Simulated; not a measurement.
HgSe:

```
CELL_PARAMETERS angstrom
0.00000 3.03900 3.03900
3.03900 0.00000 3.03900
3.03900 3.03900 0.00000
ATOMIC_POSITIONS crystal
Hg 0.00000 0.00000 0.00000
Se 0.75000 0.75000 0.75000
```

Program: an electronic-structure code. Alike in all runs: task band structure; cell as given; cutoff (eV) 278; smearing fermi-dirac 0.05 eV; basis error allowed 0.001 eV/atom.

Task: Order these runs on this cell by their pressure, lowest first.
A. level PBEsol; potentials or basis all-electron LAPW, relativistic spinors; spin SOC, no magnetisation; k mesh 6 × 6 × 6
B. level r2SCAN; potentials or basis all-electron LAPW, scalar-relativistic; spin off; k mesh 8 × 8 × 8
C. level revPBE; potentials or basis all-electron LAPW, scalar-relativistic; spin off; k mesh 8 × 8 × 8

Result: A (1.0 GPa), B (2.9 GPa), C (6.2 GPa).

Caveats: the k mesh is thin for a metal, which can move the energy by tens of meV per atom (some runs).

Cost: 3 timed runs behind this (inputs of 2 atoms) took 23 to 99 s of wall time each, on one thread of Intel Xeon Platinum 8488C (Sapphire Rapids). The hosts were shared with other jobs. The program was a development build.
